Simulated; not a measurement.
# LiIn: strain and displacement

```yaml
crystal:
  lattice:
    - [0.00000, 3.39300, 3.39300]
    - [3.39300, 0.00000, 3.39300]
    - [3.39300, 3.39300, 0.00000]
  atoms:
    - { symbol: Li, position: [0.00000, 0.00000, 0.00000] }
    - { symbol: Li, position: [0.25000, 0.25000, 0.25000] }
    - { symbol: In, position: [0.50000, 0.50000, 0.50000] }
    - { symbol: In, position: [0.75000, 0.75000, 0.75000] }
```

Atoms are numbered in the order listed.

The cell is COD entry 1539527, as deposited and not checked against the literature; nothing was relaxed. It is an old determination, and later ones may differ.

Spin–orbit coupling is left out, though it moves levels of the heavy atoms by tenths of an eV or more.

Theory: DFT, PBEsol, all-electron LAPW, scalar-relativistic.

Numerical set-up: a Γ-centred 9×9×9 k mesh, Fermi–Dirac smearing of 0.03 eV, basis error target 1 meV/atom, no spin polarisation.

The unchanged cell is at -0.12 GPa.

In a metal, stresses and small energies carry noise from the k mesh.

x, y and z are the Cartesian axes of the cell as listed; fractional coordinates follow a strain, and an engineering shear is twice the off-diagonal strain component.

Problem. With this change (equal xy, yz and zx engineering shear strains of -2 %), what becomes of the energy and stress and forces?

Solution. Energy change +2 meV/atom; stress change (xx, yy, zz, yz, xz, xy) 0.06, 0.06, 0.06, 0.65, 0.65, 0.65 GPa, compression positive; change of the force on In3 (-0.057, -0.057, -0.057) eV/Å.

Problem. With this change (equal xy, yz and zx engineering shear strains of -1 %), what becomes of the energy and stress and forces?

Solution. Energy change under 1 meV/atom; stress change (xx, yy, zz, yz, xz, xy) 0.01, 0.01, 0.01, 0.26, 0.26, 0.26 GPa, compression positive; change of the force on In4 (0.032, 0.032, 0.032) eV/Å.

Problem. With this change (equal xy, yz and zx engineering shear strains of +1 %), what becomes of the energy and stress and forces?

Solution. Energy change under 1 meV/atom; stress change (xx, yy, zz, yz, xz, xy) 0.01, 0.01, 0.01, -0.24, -0.24, -0.24 GPa, compression positive; change of the force on In3 (0.027, 0.027, 0.027) eV/Å.

Problem. With this change (equal xy, yz and zx engineering shear strains of +2 %), what becomes of the energy and stress and forces?

Solution. Energy change +2 meV/atom; stress change (xx, yy, zz, yz, xz, xy) 0.06, 0.06, 0.06, -0.58, -0.58, -0.58 GPa, compression positive; change of the force on In3 (0.041, 0.041, 0.041) eV/Å.

Cost: 4 timed runs behind this (inputs of 4 atoms) needed 45 to 52 s of wall time each, on one thread of Arm Neoverse V1 or Arm Neoverse V2. Launch command: `dft run input.yaml --threads 1 --pin off --max-ram 4096MiB --backend cpu --events-out ev --progress --plain --runs-dir out`. The hosts were shared with other jobs. The program was a development build.
